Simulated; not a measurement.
**WS2: the effect of functional**

The system is WS2, a slab with vacuum.

```
W S
1.0
     3.14049    0.00000    0.00000
    -1.57025    2.71974    0.00000
     0.00000    0.00000   16.72149
W S
1 2
Cartesian
  0.0000 0.0000 0.0000
  0.0000 1.8132 1.5384
  0.0000 1.8132 15.1831
```

The cell isn't the ideal one: volume scaled by 0.96.

Alike in all runs:

| Quantity | Value |
| --- | --- |
| Program | unnamed code |
| Task | single point |
| Potentials or basis | all-electron LAPW, scalar-relativistic |
| Cutoff | 269 eV (chosen from the basis error) |
| Basis error allowed | 0.002 eV/atom |
| k mesh | 10 × 10 × 2 |
| Occupations | fermi-dirac, width 0.05 eV |
| Spin | no spin polarisation |

```csv
functional,gap on the mesh (eV),largest force (eV/Å)
LDA,2.10,0.35
PBEsol,2.11,0.64
r2SCAN,?,?
```

Problem. What does the run with functional r2SCAN give?

Solution. gap on the mesh 2.22 eV; largest force 0.77 eV/Å.

Caveats: spin-orbit coupling is left out, which moves the levels of the heavy elements.

A k mesh can miss the band edges.

Wall-clock times with 3 atoms in the input: LDA single point, 30 s; r2SCAN single point, 35 s; PBEsol single point, 37 s. They ran on 2 threads of Arm Neoverse V1. This isn't a like-for-like benchmark. The hosts were shared, and the program was a development build.
